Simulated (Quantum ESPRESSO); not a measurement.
Input of a Quantum ESPRESSO 7.5 run:

The input pw.in:

```
&CONTROL
  calculation = 'scf'
  prefix = 'pwscf'
  outdir = './tmp'
  pseudo_dir = './pseudo'
  tprnfor = .true.
  tstress = .true.
  disk_io = 'low'
/
&SYSTEM
  ibrav = 0
  celldm(1) = 8
  nat = 2
  ntyp = 2
  ecutwfc = 56
  ecutrho = 448
  nbnd = 25
  occupations = 'smearing'
  smearing = 'fd'
  degauss = 0.00367493
/
&ELECTRONS
  conv_thr = 4d-10
  electron_maxstep = 120
  mixing_beta = 0.5
/
ATOMIC_SPECIES
Pt   195.0840 pt_pbesol_v1.4.uspp.F.UPF
Cu    63.5460 cu_pbesol_v1.2.uspp.F.UPF
CELL_PARAMETERS alat
  0.3217960218552   0.1857890198441   1.0026071849252
 -0.3217960218552   0.1857890198441   1.0026071849252
  0.0000000000000  -0.3715780396882   1.0026071849252
ATOMIC_POSITIONS crystal
Pt     0.5000000000    0.5000000000    0.5000000000
Cu     0.0000000000    0.0000000000    0.0000000000
K_POINTS automatic
11 11 11 0 0 0
```

File pp_density.in:

```
&INPUTPP
  prefix = 'pwscf'
  outdir = './tmp'
  filplot = 'density.dat'
  plot_num = 0
/
&PLOT
  nfile = 1
  filepp(1) = 'density.dat'
  iflag = 3
  output_format = 6
  fileout = 'density.cube'
/
```

File pp_potential.in:

```
&INPUTPP
  prefix = 'pwscf'
  outdir = './tmp'
  filplot = 'potential.dat'
  plot_num = 11
/
&PLOT
  nfile = 1
  filepp(1) = 'potential.dat'
  iflag = 3
  output_format = 6
  fileout = 'potential.cube'
/
```

Potentials or basis: GBRV 1.5 PBEsol.

Run with:

```sh
$ OMP_NUM_THREADS=1 mpirun -n 2 pw.x -nk 2 -in pw.in > pw.out
$ OMP_NUM_THREADS=1 mpirun -n 1 pp.x -in pp_density.in > pp_density.out
$ OMP_NUM_THREADS=1 mpirun -n 1 pp.x -in pp_potential.in > pp_potential.out
```

(1) Estimate the pressure.

(2) What does it give for the band gap on the k mesh?

## Answers

(1) -4.4 GPa.

(2) none (metal or under the smearing width).

Cost: the PBEsol single point behind this (2 atoms in its input) took 1.8 min of wall time on 2 MPI ranks of Arm Neoverse V2. The host was shared with other jobs.
